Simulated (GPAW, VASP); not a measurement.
Given: the input of a run of VASP 6.6.1 on SiC (Moissanite 3C). 

Contents of INCAR:

```
SYSTEM = SiC
PREC = Accurate
ENCUT = 520
EDIFF = 1E-7
ISMEAR = 0
SIGMA = 0.014
LREAL = .FALSE.
LASPH = .TRUE.
NELM = 100
ALGO = Fast
ISIF = 2
LWAVE = .FALSE.
LCHARG = .FALSE.
GGA = PE
NBANDS = 11
```

File KPOINTS:

```
regular mesh
0
G
  10 10 10
  0 0 0
```

Contents of POSCAR:

```
SiC
1.0
    0.0000000000      2.1790000000      2.1790000000
    2.1790000000      0.0000000000      2.1790000000
    2.1790000000      2.1790000000      0.0000000000
Si C
1 1
Direct
    0.0000000000      0.0000000000      0.0000000000
    0.7500000000      0.7500000000      0.7500000000
```

Potentials or basis: VASP PAW PBE potentials, release 64 (Si, C).

The run is started by

```console
$ cat potpaw_PBE.64/Si/POTCAR potpaw_PBE.64/C/POTCAR > POTCAR
$ mpirun -np 1 vasp_std > vasp.out
```

Problem. What does the same run look like in GPAW 26.7.0 (ASE script)? Potentials or basis there: GPAW PAW data sets (gpaw-data 1.2.1), cutoff 800 eV.

Solution. As run (cutoffs and basis follow the program's own potentials, and thresholds, step limits or extra output files can differ):

The input run.py:

```python
from ase import Atoms
from ase.dft.bandgap import bandgap
from ase.io import write
from ase.units import GPa
from gpaw import GPAW, PW

atoms = Atoms(['Si', 'C'],
              cell=[[0.0, 2.179, 2.179],
                    [2.179, 0.0, 2.179],
                    [2.179, 2.179, 0.0]],
              scaled_positions=[[0.0, 0.0, 0.0],
                                [0.75, 0.75, 0.75]],
              pbc=True)

calc = GPAW(mode=PW(800),
            xc='PBE',
            kpts={'size': (10, 10, 10), 'gamma': True},
            occupations={'name': 'methfessel-paxton', 'order': 0, 'width': 0.014},
            nbands=11,
            convergence={'density': 1e-05, 'energy': 1e-05},
            maxiter=150,
            txt='gpaw.txt')
atoms.calc = calc
energy = atoms.get_potential_energy()
forces = atoms.get_forces()
stress = atoms.get_stress()
calc.write('gs.gpw')
write('result.traj', atoms)
print(f'Energy: {energy:.6f} eV')
print('Forces (eV/A):')
print(forces.round(4))
print('Stress (GPa):', (stress / GPa).round(3))
print('Fermi level:', round(calc.get_fermi_level(), 4), 'eV')
print(f'Gap: {bandgap(calc)[0]:.4f} eV, direct: {bandgap(calc, direct=True)[0]:.4f} eV')
```

Potentials or basis: GPAW PAW data sets (gpaw-data 1.2.1), pw.

Run with:

```sh
$ OMP_NUM_THREADS=1 python run.py
```

Both were run:

|  | VASP | GPAW |
| --- | --- | --- |
| Pressure | 3.2 GPa | 4.5 GPa |

Pressure is positive in compression.

Wall times: PBE single point in GPAW, 14 s on one thread of Arm Neoverse V1. The hosts were shared, so the times are rough.
